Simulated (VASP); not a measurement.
Runs of VASP 6.6.1 on NbRh. It takes space group Pmma (No. 51, orthorhombic). The conventional cell has a = 4.510 Å, b = 2.813 Å, c = 4.808 Å, α = 90.00°, β = 90.00°, γ = 90.00°. Rh (site symmetry mm2) is surrounded by 8 Nb at 2.74 to 2.83 Å and 4 Rh at 2.80 to 2.81 Å. Nb (site symmetry mm2) is surrounded by 8 Rh at 2.74 to 2.83 Å and 4 Nb at 2.81 to 2.85 Å. 

```tsv
potentials or basis	other keys	gap on the mesh (eV)	pressure (GPa)	relaxed volume (Å³/atom)	largest force (eV/Å)
VASP PAW PBE potentials, release 64 (Rh_pv, Nb_pv)	-	none	0.0	16.09	0.01
VASP PAW PBE potentials, release 64 (Rh, Nb_pv)	-	none	0.1	(a)	0.01
VASP PAW PBE potentials, release 64 (Rh_pv, Nb_sv)	ALGO = Fast	none	0.1	(b)	-
VASP PAW PBE potentials, release 64 (Rh_sv_GW, Nb_sv_GW)	-	none	0.1	15.89	0.01
VASP PAW PBE potentials, release 64 (Rh_GW, Nb_sv_GW)	-	none	0.0	15.91	0.01
```

Alike in all rows: task relaxation of cell and atoms; level PBE; no spin polarisation; cell relaxed; k mesh 5 × 7 × 5; cutoff (eV) 600; smearing fermi-dirac 0.05 eV.

Problem. Fill in the values left out.

Solution. (a) 16.07; (b) 15.94.

A k mesh can miss the band edges, and the runs leave out spin-orbit coupling on Nb, Rh.

A gap of «none» marks a metal or a gap under the smearing width.

The runs don't all hold the same shells in valence.

Time and hardware: 5 timed runs behind this (PBE cell relaxation; inputs of 4 atoms) took 7.9 to 19 min of wall time each (median 11 min), on one MPI rank of AMD EPYC 9R45 (Zen 5). Launch command: `mpirun -np 1 vasp_std > vasp.out`. The hosts were shared, so the times are rough.
